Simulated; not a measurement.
The system is Li2CuO2.

```
Cu O Li
1.0
    -1.43011    1.82723    4.68870
     1.43011   -1.82723    4.68870
     1.43011    1.82723   -4.68870
Cu O Li
1 2 2
Cartesian
  0.0000 1.8272 0.0000
  0.0000 0.0000 6.0231
  0.0000 0.0000 3.3543
  1.4301 0.0000 1.9983
  0.0000 1.8272 2.6904
```

* Program: an electronic-structure code
* Task: single point
* Functional: PBE
* Potentials or basis: built-in PAW
* Cutoff: 420 eV (not typed: the program's choice for these potentials)
* k mesh: 12 × 12 × 12
* Occupations: fermi-dirac, width 0.05 eV
* Spin: no spin polarisation

On this cell: pressure 3.3 GPa; largest force 0.228 eV/Å; band gap on the k mesh none (metal or under the smearing width).

The same run follows on a disturbed copy (atoms moved at random, drawn with an rms of 0.05 Å):

```xyz
5
Lattice="-1.4301 1.8272 4.6887 1.4301 -1.8272 4.6887 1.4301 1.8272 -4.6887" Properties=species:S:1:pos:R:3 pbc="T T T"
Cu   -0.0196    1.8264   -0.0059
O    -0.0290   -0.0150    6.0715
O    -0.0505   -0.0188    3.3614
Li    1.4221    0.0155    2.0130
Li   -0.0252    1.8191    2.6683
```

What does the disturbed cell give?

The energy (extrapolated to zero smearing) moves by +6.3 meV/atom; pressure 3.0 GPa; largest force 0.529 eV/Å; band gap on the k mesh none (metal or under the smearing width).

Forces in eV/Å, atoms in the order of the input:
```
Cu  -0.292 -0.075  0.377
O    0.091  0.152 -0.499
O    0.301  0.100 -0.014
Li  -0.098 -0.204 -0.238
Li  -0.002  0.028  0.373
```

Stress tensor (GPa, compression positive):
```
 5.39 -0.03 -0.09
-0.03  2.29  0.07
-0.09  0.07  1.36
```

Caveats: an odd number of electrons without spin polarisation forces a metal; a magnetic or distorted state may lie lower; the run has no spin polarisation; semilocal functionals often make such compounds metallic where correlation or magnetic order opens a gap, which also shifts bond lengths.

Of two timed runs behind this (PBE single point; inputs of 5 atoms), the shorter needed 20 s of wall time and the longer 58 s, on one thread of Intel Xeon at 2.3 GHz. Launch command: `dft run input.yaml --threads 1 --pin off --max-ram 3584MiB --backend cpu --events-out ev --progress --plain --runs-dir out`. The hosts were shared with other jobs. The program was a development build.
